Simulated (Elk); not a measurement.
# CeTe: computed DOS

Space group Pm-3m (No. 221). a = 3.861 Å, b = 3.861 Å, c = 3.861 Å, α = 90.00°, β = 90.00°, γ = 90.00°
| atom | site | symmetry | x | y | z |
| --- | --- | --- | --- | --- | --- |
| Ce | 1a | m-3m | 0.0000 | 0.0000 | 0.0000 |
| Te | 1b | m-3m | 0.5000 | 0.5000 | 0.5000 |

The runs use the primitive cell with vectors (3.861, 0.000, 0.000), (0.000, 3.861, 0.000), (0.000, 0.000, 3.861) Å, to which the k mesh refers.

The cell is the one relaxed in the Materials Project (mp-1008752), not relaxed further here; entries there can be hypothetical.

Where the f shell is localised, expect the real compound to differ from this run without U.

Runs of this kind can end on a higher state of the open shell or of the magnetic order, so this needn't be the ground state of the method.

Spin–orbit coupling is left out, though it moves levels of the heavy atoms by tenths of an eV or more.

Theory: DFT, PBE, all-electron APW+lo, Dirac cores, scalar-relativistic bands in Elk 11.2.3 with local patches.

The runs use a Γ-centred 8×8×8 k mesh, Fermi–Dirac smearing of 0.0816 eV, R·Kmax = 8 on the mean sphere radius, lmax = 10, spin-polarised from start moments Ce1 up, ending with a cell moment of 1.68 μB; no run of a second program bears this one out, and levels, gaps and moments can depend on Elk's basis and start.

States per eV and cell, averaged over 0.4 eV, from -5.9 to 3.9 eV, with energies (bin centres) from the Fermi level; empty bins are left out. The partial columns, the largest 4 alone, are parts inside the muffin-tin spheres by angular momentum, or the part between the spheres (interstitial), summed over atoms of an element and both spins.

```
E (eV)  spin-up  spin-down  Ce f  interstitial  Ce d  Te p
  -5.8     0.01       0.00  0.00          0.01  0.00  0.00
  -5.4     0.13       0.04  0.00          0.09  0.01  0.06
  -5.0     0.45       0.27  0.00          0.37  0.04  0.26
  -4.7     1.12       0.86  0.01          0.99  0.13  0.74
  -4.3     1.10       1.25  0.02          1.15  0.15  0.91
  -3.9     0.78       0.89  0.02          0.78  0.11  0.66
  -3.5     0.73       0.76  0.03          0.67  0.10  0.61
  -3.1     0.68       0.68  0.03          0.60  0.10  0.57
  -2.7     0.74       0.71  0.04          0.61  0.11  0.62
  -2.3     1.05       0.96  0.08          0.78  0.16  0.91
  -2.0     0.85       1.07  0.11          0.71  0.15  0.91
  -1.6     0.16       0.29  0.04          0.16  0.04  0.21
  -1.2     0.16       0.02  0.02          0.08  0.06  0.02
  -0.8     0.72       0.02  0.09          0.34  0.26  0.02
  -0.4     1.48       0.12  0.52          0.57  0.42  0.03
   0.0     5.44       0.53  4.71          0.76  0.38  0.03
   0.4     9.52       1.46  9.20          1.02  0.54  0.09
   0.7     3.08       7.80  9.32          0.92  0.44  0.07
   1.1     0.52       8.57  7.99          0.63  0.32  0.06
   1.5     1.32       1.95  1.72          0.68  0.69  0.05
   1.9     1.48       1.34  0.42          1.00  1.10  0.05
   2.3     1.04       1.68  0.28          1.00  1.13  0.06
   2.7     0.97       1.12  0.14          0.77  0.89  0.07
   3.1     0.81       0.98  0.09          0.62  0.80  0.09
   3.4     0.82       0.81  0.08          0.52  0.77  0.14
   3.8     0.98       0.77  0.08          0.50  0.86  0.21
```

**Question.** Which of the resolved shells contributes most within 0.3 eV of the Fermi level?

**Answer.** Ce f, with 82 % of all states there; Ce d follows with 5 %.

**Question.** Where is the centre of the filled Ce f states between -15 eV and the top of the filled states?

**Answer.** -0.60 eV from the Fermi level.

The Elk run behind this (2 atoms in its input) took 3.7 min of wall time on one thread (processor not recorded). Launch command: `OMP_NUM_THREADS=1 elk`.
